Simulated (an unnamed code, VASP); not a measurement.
# Li: VASP beside the unnamed code

INCAR

```
PREC = Accurate ; ENCUT = 600
EDIFF = 1E-6 ; ISMEAR = -1
SIGMA = 0.1 ; LREAL = F
LASPH = T ; NELM = 60
ALGO = Normal ; ISIF = 3
LWAVE = F ; LCHARG = F
GGA = B5 ; ALDAX = 1.0
AGGAX = 1.0 ; AGGAC = 1.0
ALDAC = 0.0 ; IVDW = 12
VDW_S6 = 1.0 ; VDW_S8 = 2.6996
VDW_A1 = 0.4298 ; VDW_A2 = 4.2359
IBRION = 2 ; NSW = 80
EDIFFG = -0.1
```

Contents of KPOINTS:

```
Automatic mesh
0
Gamma
  5 5 5
```

The input POSCAR:

```
Li
1.0
    0.0000000000      2.2020000000      2.2020000000
    2.2020000000      0.0000000000      2.2020000000
    2.2020000000      2.2020000000      0.0000000000
Li
1
Direct
    0.0000000000      0.0000000000      0.0000000000
```

Input for the unnamed code:

```yaml
crystal:
  lattice:
    - [0.0, 2.202, 2.202]
    - [2.202, 0.0, 2.202]
    - [2.202, 2.202, 0.0]
  atoms:
    - { symbol: Li, position: [0.0, 0.0, 0.0] }
basis:
  ecutwfc: 544.22772491976
  ecutrho_ratio: 8
kpoints:
  mp_grid:
    grid: [5, 5, 5]
    shift: [0.0, 0.0, 0.0]
hamiltonian:
  xc: blyp
  dispersion: d3bj
scf:
  convergence:
    dr2_threshold: 1.0e-08
  occupations:
    method: fermi_dirac
    width: 0.1
relax:
  f_tol: 0.1
  cell: {}
```

This isn't the form of Li at room conditions, which is bcc.

Alike in both runs: task relaxation of cell and atoms; functional BLYP; dispersion D3(BJ); k mesh 5 × 5 × 5; occupations fermi-dirac, width 0.1 eV; no spin polarisation.

```csv
,VASP,unnamed code
version,VASP 6.6.1,unnamed code
potentials or method,"VASP PAW PBE potentials, release 64 (Li_sv)","plane waves, PAW"
plane-wave cutoff (eV),600,544
valence electrons in the cell,3,3
```

The unnamed code gave:

- relaxed volume (Å³/atom): 15.57
- relaxed cell length with the largest relative difference (Å): 2.803
- energy change over the relaxation (meV/atom): -79

**Question.** Estimate VASP's values.

**Answer.** Relaxed volume (Å³/atom): 15.79; relaxed cell length with the largest relative difference (Å): 2.816; energy change over the relaxation (meV/atom): -83.

The unnamed code warned: «stress_scf_threshold_loose».

Caveats: the k mesh is coarse (spacing up to 0.49 Å⁻¹), so the values aren't converged; the cutoff is under 1.25 times the usual one of these potentials, so pressure, stress and relaxed cells hold a basis-set (Pulay) error (VASP); the volume moved by over 15 % (VASP); the PAW data sets were made with another functional, which shifts forces and pressure a little (VASP); the volume moved by -26 % from the deposited cell, more than functionals usually miss; pairwise dispersion overbinds metals, which lowers pressure and volume.
